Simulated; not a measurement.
## One atom moved over a plane in YS

Theory: DFT r2SCAN, scalar-relativistic, plane waves, PAW. Settings: plane waves to 500 eV, k-mesh 16×16×16 (Γ-centred), Gaussian smearing 0.15 eV. No spin polarisation. Energies are free energies at this smearing, counted from the undisturbed cell; pressure is positive in compression.

Reference structure (as given, not relaxed at this level; it stands at 2.2 GPa, and it needn't be the usual structure):

```xyz
2
Lattice="0.0000 2.7437 2.7437 2.7437 0.0000 2.7437 2.7437 2.7437 0.0000" Properties=species:S:1:pos:R:3 pbc="T T T"
Y     2.7437    2.7437    2.7437
S     0.0000    0.0000    0.0000
```

Atom 1 (Y) is moved by p along (0.707, 0.707, 0.000) and q along (0.000, 0.000, 1.000) (Å), all else fixed. Points are written (p, q).

Energy above the undisturbed cell in eV/cell (a dash: not computed):

```csv
p \ q,-0.200,-0.100,0.000,0.100,0.200
-0.200,0.31,?,0.16,?,0.31
-0.100,0.20,0.08,0.04,0.08,0.20
0.000,0.16,?,0.00,?,0.16
0.100,0.20,0.08,0.04,0.08,0.20
0.200,0.31,?,0.16,?,0.31
```

(1) Fill in the withheld energies.

## Answers

(1) (-0.200, -0.100): 0.20; (-0.200, 0.100): 0.20; (0.000, -0.100): 0.04; (0.000, 0.100): 0.04; (0.200, -0.100): 0.20; (0.200, 0.100): 0.20.

Cost: 9 of the runs behind this (r2SCAN single point; inputs of 2 atoms) took 10 s to 1.8 min of wall time each (median 37 s), on one thread of Arm Neoverse V1 or virtual AMD Turin (Zen 5). Launch command: `dft run input.yaml --threads 1 --pin off --max-ram 2560MiB --backend cpu --events-out ev --progress --plain --runs-dir out`. The hosts were shared, so the times are rough. The program was a development build.
